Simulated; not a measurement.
## How much do the gradients of Cu₆Sn₅ depend on the method?

Cell: a structure deposited in the COD, its atoms then relaxed with PBE in this cell.

Space group C2/c (No. 15); a = 11.0360, b = 7.2880, c = 9.8410 Å, β = 98.81°.

| site | Wyckoff | site symmetry | x | y | z |
| --- | --- | --- | --- | --- | --- |
| Cu1 | 8f | 1 | 0.6015 | 0.9718 | 0.2038 |
| Cu5 | 8f | 1 | 0.8067 | 0.0049 | 0.6101 |
| Cu9 | 4a | -1 | 0.0000 | 0.0000 | 0.0000 |
| Cu11 | 4e | 2 | 0.5000 | 0.6595 | 0.2500 |
| Sn13 | 8f | 1 | 0.3916 | 0.1623 | 0.5282 |
| Sn17 | 8f | 1 | 0.7862 | 0.1547 | 0.3577 |
| Sn21 | 4e | 2 | 0.5000 | 0.2983 | 0.2500 |

One atom of each set is listed; the run and its k-mesh use a cell of 22 atoms with edges of 6.61, 6.61, 9.84 Å.

First run. Level of theory: DFT, PBE, plane waves and PAW, scalar-relativistic, 420 eV cutoff, Γ-centred 6×6×4 k-points, Fermi–Dirac smearing 0.05 eV.

| site | V_zz (10²¹ V/m²) | η |
| --- | --- | --- |
| Cu1 | -2.35 | 0.45 |
| Cu5 | -2.21 | 0.53 |
| Cu9 | -2.57 | 0.73 |
| Cu11 | 0.73 | 0.79 |
| Sn13 | -11.55 | 0.26 |
| Sn17 | 2.49 | 0.61 |
| Sn21 | -12.39 | 0.36 |

Second run. The same atoms and settings, except that the functional is r2SCAN and the cutoff is 500 eV.

Problem. Given the first result, estimate the second.

Solution. 

```
site    V_zz     η  change of V_zz
 Cu1   -2.59  0.45           -0.24
 Cu5   -2.40  0.50           -0.19
 Cu9   -2.83  0.69           -0.26
Cu11    0.84  0.77           +0.11
Sn13  -11.66  0.29           -0.11
Sn17    2.71  0.58           +0.22
Sn21  -12.50  0.40           -0.11
```

The largest change of V_zz is on Cu9, from -2.57 to -2.83. In per cent, |V_zz| changes by +8 to +10 on Cu, +1 to +9 on Sn (all sites that start above 2). Isomer shifts (Sn against SnO₂, from the density at the nucleus and a line fitted to measured compounds for each functional; the lines scatter by about 0.1 mm/s, so smaller changes between functionals mean little): Sn13 2.10 → 2.08 mm/s; Sn17 2.06 → 2.06 mm/s; Sn21 2.10 → 2.09 mm/s.

With no gap above 0.1 eV, as in a metal, the gradients can converge slowly in k. Without spin–orbit coupling (the program notes it for Sn) the gradients can shift by some per cent, and by up to a factor of two, as the program warns.
For the second run: With these PAW files V_zz is typically within 2 to 3 % of all-electron values, but misses above 10 % occur on Sn.

Timing: of two timed runs behind this (inputs of 22 atoms), the shorter took 4.2 min of wall time and the longer 6.8 min, on 4 threads of Arm Neoverse V1. Launch command: `dft run input.yaml --threads 4 --pin off --max-ram 8192MiB --backend cpu --events-out ev --progress --plain --runs-dir out`. The hosts were shared with other jobs. The program was a development build.
